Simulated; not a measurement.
# SnPd3 (Atokite): the cost of one run

Computed with an electronic-structure code (DFT, levels as named, plane waves, PAW, unless a step's input says otherwise).

## Step 1: Starting point

It takes space group Pm-3m (No. 221, cubic). Conventional cell: a = 3.967 Å, b = 3.967 Å, c = 3.967 Å, α = 90.00°, β = 90.00°, γ = 90.00°. Sn (site symmetry m-3m) has 12 Pd at 2.81 Å as nearest neighbours. Pd (site symmetry 4/mmm) is surrounded by 4 Sn at 2.81 Å and 8 Pd at 2.81 Å.

As a file:

```cif
data_structure
_symmetry_space_group_name_H-M 'Pm-3m'
_symmetry_Int_Tables_number 221
_cell_length_a 3.9670
_cell_length_b 3.9670
_cell_length_c 3.9670
_cell_angle_alpha 90.000
_cell_angle_beta 90.000
_cell_angle_gamma 90.000
_cell_volume 62.43
loop_
_atom_site_label
_atom_site_type_symbol
_atom_site_symmetry_multiplicity
_atom_site_Wyckoff_symbol
_atom_site_fract_x
_atom_site_fract_y
_atom_site_fract_z
_atom_site_occupancy
Sn1 Sn 1 a 0.00000 0.00000 0.00000 1
Pd1 Pd 3 c 0.50000 0.50000 0.00000 1
```

## Step 2: PBE: cell and atoms

input.yaml

```yaml
crystal:
  lattice:
    - [3.967, 0.0, 0.0]
    - [0.0, 3.967, 0.0]
    - [0.0, 0.0, 3.967]
  atoms:
    - { symbol: Sn, position: [0.0, 0.0, 0.0] }
    - { symbol: Pd, position: [0.5, 0.5, 0.0] }
    - { symbol: Pd, position: [0.0, 0.5, 0.5] }
    - { symbol: Pd, position: [0.5, 0.0, 0.5] }
  symmetry: { tolerance: 0.0003 }
hamiltonian:
  xc: pbe
  pseudopotentials: { kind: paw, paw: { folder: soft_1 } }
basis:
  ecutwfc: 420
magnetization:
  spin_polarized: false
scf:
  occupations: { method: fermi_dirac, width: 0.1 }
kpoints:
  mp_grid: { grid: [8, 8, 8], shift: [0, 0, 0] }
output:
  forces: true
  stress: true
  eigenvalues: true
relax:
  max_steps: 60
  cell: {}
```

On the command line:

```bash
dft run input.yaml --threads 2 --pin off --max-ram 5632MiB --backend cpu --events-out ev --progress --plain --runs-dir out
```

What time and memory should one allow on 2 threads of Arm Neoverse V1, shared host?

About 15 s, with a peak of 0.39 GiB.
